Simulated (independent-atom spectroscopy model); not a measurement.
Calculated for a thin film: kinematic factor at the mean atomic weight, Rutherford cross section in the laboratory frame with L'Ecuyer screening, area = atoms × cross section. Energy loss, isotope splitting and nuclear resonances are left out, resolution is ideal, and atoms about as light as the ion give no peak. Conditions: 0.2 MeV ¹H ions, scattering angle 165°.

Problem. Which composition gives this spectrum?

| energy (keV) | relative intensity |
| --- | --- |
| 156.1 | 11.9 |
| 180.7 | 33.6 |
| 189.7 | 100.0 |

In this model the signal per atom, relative to the largest, is 0.0597 for the peak at 156.1, 0.336 for the peak at 180.7, 1.00 for the peak at 189.7.

A. KAsO₃
B. K₂As₃O
C. KAsO₂
D. K₂As₂O

Solution. C. Assignments: 156.1 O, 180.7 K, 189.7 As. Intensity over signal per atom gives O 11.9/0.0597 ≈ 200, K 33.6/0.336 ≈ 100, As 100.0/1.00 ≈ 100, in the ratio 2 : 1 : 1.
